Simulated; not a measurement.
# TiRh (Pm-3m): reference runs

Reference runs on TiRh: the cell as given and a disturbed copy, and energy against volume gives the equilibrium volume and stiffness.

Program: an electronic-structure code. These are calculated values, not measurements. Logs are shortened: lines on timing, memory, paths and dates and some standing lists are left out, and cuts for length are marked.

## Step 1: Starting point

It takes space group Pm-3m (No. 221, cubic). Conventional cell: a = 3.115 Å, b = 3.115 Å, c = 3.115 Å, α = 90.00°, β = 90.00°, γ = 90.00°. Rh (site symmetry m-3m) is surrounded by 8 Ti at 2.70 Å. Ti (site symmetry m-3m) is surrounded by 8 Rh at 2.70 Å.

The cell comes from a database or a generator and needn't be the stable form of this composition.

## Step 2: Single point, PBEsol

input.yaml

```yaml
crystal:
  lattice:
    - [3.115202, 0.0, 0.0]
    - [0.0, 3.115202, 0.0]
    - [0.0, 0.0, 3.115202]
  atoms:
    - { symbol: Rh, position: [0.0, 0.0, 0.0] }
    - { symbol: Ti, position: [0.5, 0.5, 0.5] }
hamiltonian:
  xc: pbesol
  pseudopotentials: { kind: paw }
kpoints:
  mp_grid: { grid: [9, 9, 9] }
scf:
  occupations: { method: fermi_dirac, width: 0.05 }
output:
  forces: true
  stress: true
  eigenvalues: true
```

Potentials or basis: built-in PAW.

Run with:

```
> dft run input.yaml --threads 2 --pin off --max-ram 5632MiB --backend cpu --events-out ev --progress --plain --runs-dir out
```

What it wrote:

```text
Warning: RAYON_NUM_THREADS=2 ignored (pool sized by the plan → 2); use --threads N
Engine: dft, x86_64-unknown-linux-gnu
Pseudopotentials: kind: paw
Pseudopotential: Rh, paw, valence charge 17, recommended cutoff 420 eV (normal), Rh.paw
Pseudopotential: Ti, paw, valence charge 12, recommended cutoff 420 eV (normal), Ti.paw
Functional definition: PBEsol
  exchange = pbesol_x
  correlation = pbesol_c
Crystal: 2 atoms, lattice volume = 30.231 Å³
Basis set: ecut = 420 eV, 619 PW (Γ), exchange–correlation on 48×48×48 points (8 copies of the dense FFT grid, shifted against one another)
Bands: 19, of which v1, the nominal top of the filled ones, is band 15 counted from 1 (14 counted from 0)
Symmetry: 48 space group operations
Space group: Pm-3m (ITA 221), of the structure as read, at distance tolerance 3.1e-5 Å
k-points: 35 of 729
Non-local potential: Rh, projectors of the file, l = 0: 3, l = 1: 2, l = 2: 2, l = 3: 1
Non-local potential: Ti, projectors of the file, l = 0: 3, l = 1: 2, l = 2: 3, l = 3: 1
PAW form: soft (Blöchl's): semilocal exchange-correlation on the pseudo side does not see the compensation charge
PAW frozen core: Rh, regenerated for the run's functional, and the local potential with it (the file was generated under x = pbe(κ = 0.804, μ = 0.2195149727645171), c = pbe(β = 0.06672455060314922))
PAW frozen core: Ti, regenerated for the run's functional, and the local potential with it (the file was generated under x = pbe(κ = 0.804, μ = 0.2195149727645171), c = pbe(β = 0.06672455060314922))
PAW one-centre angular grid: Rh, 590 points (default); XC on 64 Gauss nodes
PAW one-centre angular grid: Ti, 590 points (default); XC on 64 Gauss nodes
Initial density: superposition of atomic densities (neutral atoms: chi_scale 0, normalization atom), corrected by the library's trained network
Initial wavefunctions: pseudopotential atomic-orbital guess
Functional: x = pbesol(κ = 0.804, μ = 0.12345679012345678), c = pbesol(β = 0.046)
SCF iter   1: F=—  HF=-8814.072676 eV  |F-HF|=—  |Δ(HF+E_count)|=         —  Δρ=1.07e-2  dr2=4.19e-2  ethr=1.77e-3  ⟨swp⟩=4.1  Hψ=2607  notcnv=0
preconditioner: auto → none  [metal: Δε(μ)=0.006 eV  Ē_g=4.563 eV  σ=0.050 eV  W_gap=0.03  n_scr=6 (ndim 8)  ℏωp=24.4 eV  f_vac=0.000  D(μ)=3.83/eV (n_scr^D=56)  sad-step TF]
SCF iter   2: F=—  HF=-8814.067771 eV  |F-HF|=—  |Δ(HF+E_count)|=   4.91e-3  Δρ=5.73e-3  dr2=1.43e-2  ethr=1.44e-4  ⟨swp⟩=2.0  Hψ=1073  notcnv=0
SCF iter   3: F=—  HF=-8814.065814 eV  |F-HF|=—  |Δ(HF+E_count)|=   1.96e-3  Δρ=1.07e-3  dr2=5.48e-4  ethr=4.94e-5  ⟨swp⟩=2.6  Hψ=925  notcnv=0
SCF iter   4: F=—  HF=-8814.065779 eV  |F-HF|=—  |Δ(HF+E_count)|=   3.59e-5  Δρ=1.02e-4  dr2=2.50e-6  ethr=1.89e-6  ⟨swp⟩=1.2  Hψ=677  notcnv=0
SCF iter   5: F=—  HF=-8814.065781 eV  |F-HF|=—  |Δ(HF+E_count)|=   2.58e-6  Δρ=7.87e-6  dr2=1.92e-8  ethr=8.63e-9  ⟨swp⟩=2.1  Hψ=930  notcnv=0
SCF iter   6: F=-8814.065781 eV  HF=-8814.065781 eV  |F-HF|=5.46e-12  |Δ(HF+E_count)|=   1.70e-9  Δρ=8.38e-7  dr2=4.51e-11  ethr=6.61e-11  ⟨swp⟩=1.7  Hψ=2020  notcnv=0
SCF 1 converged in 6 iterations: F = -8814.065781 eV  dr2 = 4.51e-11
SCF converged after 6 iterations
Free energy (F): -8814.065781 eV
Harris-Foulkes:  -8814.065781 eV  (|F-HF|=5.46e-12)
Internal energy: -8814.036597 eV  (E = F + TS)
E sigma→0 (E₀):  -8814.051189 eV
Entropy (-TS):   -0.029184 eV (-14.592 meV/atom)
Fermi energy:    18.213344 eV
--- Per-component energies (eV) ---
  E_band       = -268.301798
  E_kinetic    = 845.178416
  E_local      = -2493.784960  (includes V_loc(G=0)·N_el)
  E_nonlocal   = 364.907573
  E_hartree    = 928.490155
  E_xc         = -317.749630
  E_vxc        = -400.045689  (∫ρ·V_xc dr)
  E_paw        = -4545.885159  (= ΣΔE_a)
  E_vpaw       = -441.538482  (= ΣTr[D̂ρ^β])
  E_aug_tail   = 0.000940  (compensation charges beyond the density's cutoff)
  E_ewald      = -3595.609516
  E_core_change = 0.415584  (= ΣΔE_core)
  E_smearing   = -0.029184  (= −TS)
  E_closure    = -0.000000  (closes the sum)
  Σ components = -8814.065781   (vs F -8814.065781, Δ=0.00e0)
--- Forces (eV/Å), atoms counted from 1 ---
  atom   1  Rh    -0.00000000     0.00000000     0.00000000
  atom   2  Ti     0.00000000     0.00000000    -0.00000000
  max |Σ_I F_I| component: 1.62e-29 eV/Å
--- Stress (GPa, compression-positive) ---
       -7.979527       0.000000       0.000000
        0.000000      -7.979527       0.000000
        0.000000       0.000000      -7.979527
  P = ⅓ Tr σ = -7.9795 GPa (-79.795 kbar)
--- Band table (eV; the first three rows and the last of 35) ---
  k-point 0: bands = ["-60.6128", "-39.1413", "-28.5017", "-28.5017", "-28.5017", "-15.3859", "-15.3859", "-15.3859", "10.6751", "13.0451", "13.0451", "15.8603", "15.8603", "15.8603", "18.9648", "18.9648", "20.6308", "20.6308", "20.6308"]
  k-point 1: bands = ["-60.6122", "-39.1395", "-28.5107", "-28.5005", "-28.5005", "-15.4106", "-15.3854", "-15.3854", "10.9142", "13.1501", "13.2014", "15.8211", "15.8211", "15.9229", "18.7829", "19.0295", "20.2762", "20.2762", "20.5323"]
  k-point 2: bands = ["-60.6106", "-39.1351", "-28.5335", "-28.4977", "-28.4977", "-15.4727", "-15.3839", "-15.3839", "11.5857", "13.4473", "13.6163", "15.7277", "15.7277", "16.0936", "18.2936", "19.1670", "19.5527", "19.5527", "20.2718"]
  k-point 34: bands = ["-60.5973", "-39.0891", "-28.5671", "-28.5667", "-28.5667", "-15.5467", "-15.5467", "-15.5449", "14.0981", "14.2084", "14.2084", "16.2013", "16.2013", "16.2964", "17.6252", "17.6252", "20.5034", "20.5034", "25.3617"]
```

Run time: 1.6 s. Hardware: 2 threads of AMD EPYC 7R43 (Zen 3), shared host; peak memory 0.35 GiB.

Results:

- Free energy: -8814.0658 eV
- Pressure: -8.0 GPa
- Band gap on the k mesh: none (metal or under the smearing width)

Caveat: the PAW data sets come from PBE, with cores solved anew for the run's functional, which leaves a small shift of forces and pressure.

## Step 3: Single point, PBEsol (atoms moved at random, drawn with an rms of 0.05 Å)

input.yaml, as its differences from that of step 2:

```diff
@@ -6,4 +6,4 @@
   atoms:
-    - { symbol: Rh, position: [0.0, 0.0, 0.0] }
-    - { symbol: Ti, position: [0.5, 0.5, 0.5] }
+    - { symbol: Rh, position: [-0.009381, 0.009052, 0.015453] }
+    - { symbol: Ti, position: [0.507496, 0.497384, 0.48607] }
 hamiltonian:
```

Potentials or basis: built-in PAW.

Run with:

```
> dft run input.yaml --threads 2 --pin off --max-ram 5632MiB --backend cpu --events-out ev --progress --plain --runs-dir out
```

Wall time 15 s (2 threads of AMD EPYC 7R43 (Zen 3), shared host); peak memory 0.54 GiB.

The run converged. Its results:

```yaml
Free_energy: -8814.0438 eV
Pressure: -7.3 GPa
Largest_force: 0.398 eV/Å
Band_gap_on_the_k_mesh: none (metal or under the smearing width)
```

Forces on the atoms (eV/Å):
```
Rh   0.188 -0.130 -0.325
Ti  -0.188  0.130  0.325
```

Stress tensor (GPa, compression positive):
```
-7.20 -0.06 -0.14
-0.06 -7.09  0.10
-0.14  0.10 -7.69
```

Levels at points of the mesh, in eV from the Fermi level:
```tsv
k point	band 10	band 11	band 12	band 13	band 14	band 15	band 16	band 17	band 18	band 19
(0.00, 0.00, 0.00)	-5.18	-5.15	-2.39	-2.33	-2.33	0.71	0.77	2.40	2.40	2.47
```

Caveat: the PAW data sets come from PBE, with cores solved anew for the run's functional, which leaves a small shift of forces and pressure.

## Step 4: Single point, PBEsol, 14.21 Å³/atom (volume scaled by 0.94)

input.yaml

```yaml
crystal:
  lattice:
    - [3.051608605, 0.0, 0.0]
    - [0.0, 3.051608605, 0.0]
    - [0.0, 0.0, 3.051608605]
  atoms:
    - { symbol: Rh, position: [0.0, 0.0, 0.0] }
    - { symbol: Ti, position: [0.5, 0.5, 0.5] }
hamiltonian:
  xc: pbesol
  pseudopotentials: { kind: paw }
kpoints:
  mp_grid: { grid: [9, 9, 9] }
scf:
  occupations: { method: fermi_dirac, width: 0.05 }
output:
  forces: true
  stress: true
  eigenvalues: true
  write_density: true
  write_potential: true
  elf: true
  volumetric_format: npy
```

Run with:

```
> dft run input.yaml --threads 2 --pin off --max-ram 5632MiB --backend cpu --events-out ev --progress --plain --runs-dir out
```

It took 2.2 s on 2 threads of AMD EPYC 7R43 (Zen 3), shared host; peak memory 0.35 GiB.

It converged, with:

```yaml
Free_energy: -8814.0908 eV
Pressure: 4.3 GPa
Band_gap_on_the_k_mesh: none (metal or under the smearing width)
```

Caveat: the PAW data sets come from PBE, with cores solved anew for the run's functional, which leaves a small shift of forces and pressure.

## Step 5: Single point, PBEsol, 14.51 Å³/atom (volume scaled by 0.96)

input.yaml

```yaml
crystal:
  lattice:
    - [3.0730995146, 0.0, 0.0]
    - [0.0, 3.0730995146, 0.0]
    - [0.0, 0.0, 3.0730995146]
  atoms:
    - { symbol: Rh, position: [0.0, 0.0, 0.0] }
    - { symbol: Ti, position: [0.5, 0.5, 0.5] }
hamiltonian:
  xc: pbesol
  pseudopotentials: { kind: paw }
kpoints:
  mp_grid: { grid: [9, 9, 9] }
scf:
  occupations: { method: fermi_dirac, width: 0.05 }
output:
  forces: true
  stress: true
  eigenvalues: true
```

Run with:

```
> dft run input.yaml --threads 2 --pin off --max-ram 5632MiB --backend cpu --events-out ev --progress --plain --runs-dir out
```

It took 1.5 s on 2 threads of AMD EPYC 7R43 (Zen 3), shared host; peak memory 0.35 GiB.

Results (log left out):

```
Free energy            : -8814.0981 eV
Pressure               : -0.3 GPa
Band gap on the k mesh : none (metal or under the smearing width)
```

Caveat: the PAW data sets come from PBE, with cores solved anew for the run's functional, which leaves a small shift of forces and pressure.

## Step 6: Single point, PBEsol, 14.81 Å³/atom (volume scaled by 0.98)

input.yaml, as its differences from that of step 5:

```diff
@@ -2,5 +2,5 @@
   lattice:
-    - [3.0730995146, 0.0, 0.0]
-    - [0.0, 3.0730995146, 0.0]
-    - [0.0, 0.0, 3.0730995146]
+    - [3.0942939741, 0.0, 0.0]
+    - [0.0, 3.0942939741, 0.0]
+    - [0.0, 0.0, 3.0942939741]
   atoms:
```

Potentials or basis: built-in PAW.

Run with:

```
> dft run input.yaml --threads 2 --pin off --max-ram 5632MiB --backend cpu --events-out ev --progress --plain --runs-dir out
```

Run time: 1.6 s. Hardware: 2 threads of AMD EPYC 7R43 (Zen 3), shared host; peak memory 0.35 GiB.

The run converged. Its results:

| Property | Result |
| --- | --- |
| Free energy | -8814.0892 eV |
| Pressure | -4.4 GPa |
| Band gap on the k mesh | none (metal or under the smearing width) |

Caveat: the PAW data sets come from PBE, with cores solved anew for the run's functional, which leaves a small shift of forces and pressure.

## Step 7: Single point, PBEsol, 15.12 Å³/atom

input.yaml, as its differences from that of step 6:

```diff
@@ -2,5 +2,5 @@
   lattice:
-    - [3.0942939741, 0.0, 0.0]
-    - [0.0, 3.0942939741, 0.0]
-    - [0.0, 0.0, 3.0942939741]
+    - [3.115202, 0.0, 0.0]
+    - [0.0, 3.115202, 0.0]
+    - [0.0, 0.0, 3.115202]
   atoms:
```

Run with:

```
> dft run input.yaml --threads 2 --pin off --max-ram 5632MiB --backend cpu --events-out ev --progress --plain --runs-dir out
```

Run time: 1.8 s. Hardware: 2 threads of AMD EPYC 7R43 (Zen 3), shared host; peak memory 0.37 GiB.

The run converged. Its results:

```
Free energy            : -8814.0658 eV
Pressure               : -8.0 GPa
Band gap on the k mesh : none (metal or under the smearing width)
```

Caveat: the PAW data sets come from PBE, with cores solved anew for the run's functional, which leaves a small shift of forces and pressure.

## Step 8: Single point, PBEsol, 15.42 Å³/atom (volume scaled by 1.02)

input.yaml, as its differences from that of step 7:

```diff
@@ -2,5 +2,5 @@
   lattice:
-    - [3.115202, 0.0, 0.0]
-    - [0.0, 3.115202, 0.0]
-    - [0.0, 0.0, 3.115202]
+    - [3.1358330781, 0.0, 0.0]
+    - [0.0, 3.1358330781, 0.0]
+    - [0.0, 0.0, 3.1358330781]
   atoms:
@@ -19 +19,5 @@
   eigenvalues: true
+  write_density: true
+  write_potential: true
+  elf: true
+  volumetric_format: npy
```

Run with:

```
> dft run input.yaml --threads 2 --pin off --max-ram 5632MiB --backend cpu --events-out ev --progress --plain --runs-dir out
```

Wall time 2.1 s (2 threads of AMD EPYC 7R43 (Zen 3), shared host); peak memory 0.34 GiB.

The run converged. Its results:

| Quantity | Value |
| --- | --- |
| Free energy | -8814.0294 eV |
| Pressure | -11.2 GPa |
| Band gap on the k mesh | none (metal or under the smearing width) |

Caveat: the PAW data sets come from PBE, with cores solved anew for the run's functional, which leaves a small shift of forces and pressure.

## Step 9: Single point, PBEsol, 15.72 Å³/atom (volume scaled by 1.04)

input.yaml

```yaml
crystal:
  lattice:
    - [3.1561962011, 0.0, 0.0]
    - [0.0, 3.1561962011, 0.0]
    - [0.0, 0.0, 3.1561962011]
  atoms:
    - { symbol: Rh, position: [0.0, 0.0, 0.0] }
    - { symbol: Ti, position: [0.5, 0.5, 0.5] }
hamiltonian:
  xc: pbesol
  pseudopotentials: { kind: paw }
kpoints:
  mp_grid: { grid: [9, 9, 9] }
scf:
  occupations: { method: fermi_dirac, width: 0.05 }
output:
  forces: true
  stress: true
  eigenvalues: true
```

Potentials or basis: built-in PAW.

Run with:

```
> dft run input.yaml --threads 2 --pin off --max-ram 5632MiB --backend cpu --events-out ev --progress --plain --runs-dir out
```

It took 1.6 s on 2 threads of AMD EPYC 7R43 (Zen 3), shared host; peak memory 0.36 GiB.

It converged, with:

```
Free energy            : -8813.9815 eV
Pressure               : -14.1 GPa
Band gap on the k mesh : none (metal or under the smearing width)
```

Caveat: the PAW data sets come from PBE, with cores solved anew for the run's functional, which leaves a small shift of forces and pressure.

## Step 10: Single point, PBEsol, 16.02 Å³/atom (volume scaled by 1.06)

input.yaml, as its differences from that of step 9:

```diff
@@ -2,5 +2,5 @@
   lattice:
-    - [3.1561962011, 0.0, 0.0]
-    - [0.0, 3.1561962011, 0.0]
-    - [0.0, 0.0, 3.1561962011]
+    - [3.1762999036, 0.0, 0.0]
+    - [0.0, 3.1762999036, 0.0]
+    - [0.0, 0.0, 3.1762999036]
   atoms:
```

Run with:

```
> dft run input.yaml --threads 2 --pin off --max-ram 5632MiB --backend cpu --events-out ev --progress --plain --runs-dir out
```

It took 1.8 s on 2 threads of AMD EPYC 7R43 (Zen 3), shared host; peak memory 0.37 GiB.

The run converged. Its results:

```
Free energy            : -8813.9233 eV
Pressure               : -16.7 GPa
Band gap on the k mesh : none (metal or under the smearing width)
```

Caveat: the PAW data sets come from PBE, with cores solved anew for the run's functional, which leaves a small shift of forces and pressure.

## Step 11: Equation of state, PBEsol

No new run: the results of the series are fitted here.

Results:

```
Equilibrium volume                      : 14.49 Å³/atom
Bulk modulus                            : 208 GPa
Pressure derivative of the bulk modulus : 4.5
```

Energy against volume, from the lowest point:
| volume (Å³/atom) | energy (meV/atom) |
| --- | --- |
| 14.209 | 3.66 |
| 14.511 | 0.00 |
| 14.813 | 4.46 |
| 15.116 | 16.16 |
| 15.418 | 34.33 |
| 15.720 | 58.28 |
| 16.023 | 87.38 |

## Step 12: The runs side by side

| task | cell | gap on the mesh (eV) | pressure (GPa) |
| --- | --- | --- | --- |
| single point | as given | none | -8.0 |
| single point | atoms moved at random, drawn with an rms of 0.05 Å | none | -7.3 |
| equation of state | as given | - | - |

Alike in all rows: level PBEsol; potentials or basis built-in PAW; no spin polarisation; k mesh 9 × 9 × 9; cutoff (eV) 420; smearing fermi-dirac 0.05 eV.

Caveats: the PAW data sets come from PBE, with cores solved anew for the run's functional, which leaves a small shift of forces and pressure (some runs).

Total energies depend on the potentials used, so only differences within one code and one set of settings carry meaning.
